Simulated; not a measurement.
All numbers below come from DFT PBE, scalar-relativistic, plane waves, PAW. All cells share a 420 eV cutoff and Γ-centred k meshes spaced at most about 0.3 Å⁻¹ (2π included). No spin polarisation.

Each guess is relaxed in cell and atoms at zero pressure, on a coarse mesh first where it starts far from rest and then on a converged one. The steps can't lower the symmetry of the start, but it can rise. Energies are static (0 K, no zero-point motion).

Two unrelaxed guesses for SnSe:

A.

```
CELL_PARAMETERS angstrom
6.92046 0.00000 0.00000
0.00000 6.92046 0.00000
0.00000 0.00000 6.92046
ATOMIC_POSITIONS crystal
Sn 0.87500 0.87500 0.87500
Sn 0.62500 0.12500 0.37500
Sn 0.12500 0.37500 0.62500
Sn 0.37500 0.62500 0.12500
Se 0.37500 0.37500 0.37500
Se 0.12500 0.62500 0.87500
Se 0.62500 0.87500 0.12500
Se 0.87500 0.12500 0.62500
```

B.

```
CELL_PARAMETERS angstrom
0.00000 3.12116 3.12116
3.12116 0.00000 3.12116
3.12116 3.12116 0.00000
ATOMIC_POSITIONS crystal
Sn 0.00000 0.00000 0.00000
Se 0.75000 0.75000 0.75000
```

Problem. Where do they end, and which end is lower?

Solution. B ends lower, by 275 meV/atom. A: P4_132 at 41.4 Å³/atom → P4_132 at 60.2 Å³/atom; B: F-43m at 30.4 Å³/atom → F-43m (zinc blende type) at 39.0 Å³/atom. Counting Se atoms around Sn (those within 1.25 times the shortest such distance or 1.15 times the sum of covalent radii), the end of A has Sn 3 and the end of B has Sn 4. End of A. Conventional cell: a = 7.838 Å. Sn has 3 Se at 2.77 Å; around Se lie 3 Sn at 2.77 Å. End of B. Conventional cell: a = 6.782 Å. Sn has 4 Se at 2.94 Å; Se has 4 Sn at 2.94 Å.

Ends held by symmetry can be saddle points. Neither end is the lowest form computed: that has the GeS type, space group Pnma (No. 62), is reached from a Materials Project cell and lies 236 meV/atom below the better end. Some structure types and database cells were kept out of the candidates from the start, so a known form may be missing.
